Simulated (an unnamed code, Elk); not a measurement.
# Do two all-electron codes agree on KCl?

```
K Cl
1.0
     3.63400    0.00000    0.00000
     0.00000    3.63400    0.00000
     0.00000    0.00000    3.63400
K Cl
1 1
Direct
  0.00000 0.00000 0.00000
  0.50000 0.50000 0.50000
```

Atom numbers follow the list: K1, Cl2.

The cell is COD entry 1000050, as deposited and not checked against the literature; nothing was relaxed.

Levels of theory: DFT, PBE, all-electron LAPW, scalar-relativistic (unnamed code); DFT, PBE, all-electron APW+lo, Dirac cores, scalar-relativistic bands (Elk 11.2.3 with local patches).

For LAPW: a Γ-centred 7×7×7 k mesh, Fermi–Dirac smearing of 0.01 eV, basis error target 1 meV/atom, no spin polarisation. Elk uses a Γ-centred 7×7×7 k mesh, Fermi–Dirac smearing of 0.0136 eV, R·Kmax = 8 on the mean sphere radius, lmax = 10; local orbitals for empty d or f shells were added to the species files.

Levels are in eV from the valence-band top of each run, named by the unnamed code's filling and matched by band index.

Give the gap or its absence and band levels at some symmetry points as each program finds them.

Gap: 5.58 eV, indirect from M (0.5, 0.5, 0) to Γ.
```tsv
quantity	unnamed code	Elk	difference
band gap (eV)	5.583	5.602	+0.019
third level below zero at Γ (0.000, 0.000, 0.000)	-0.231	-0.230	+0.001
lowest empty level at Γ (0.000, 0.000, 0.000)	5.583	5.602	+0.019
third level below zero at R (0.500, 0.500, 0.500)	-1.746	-1.741	+0.005
third level below zero at X (0.000, 0.500, 0.000)	-2.230	-2.224	+0.006
highest filled level at X (0.000, 0.500, 0.000)	-0.296	-0.295	+0.001
lowest empty level at X (0.000, 0.500, 0.000)	7.976	8.001	+0.025
```

How closely do the listed levels (all under 8 eV) agree, and where least?

On average within 9 meV; the largest difference is 25 meV, for the lowest empty level at X (0.000, 0.500, 0.000). Mesh, smearing or basis can differ between the runs, so the differences give a measure of numerical error and don't rank the programs.

Wall-clock with 2 atoms in the input: unnamed code, 4.8 s on one thread (processor not recorded). Time covers all that its run computed. The unnamed code was a development build.
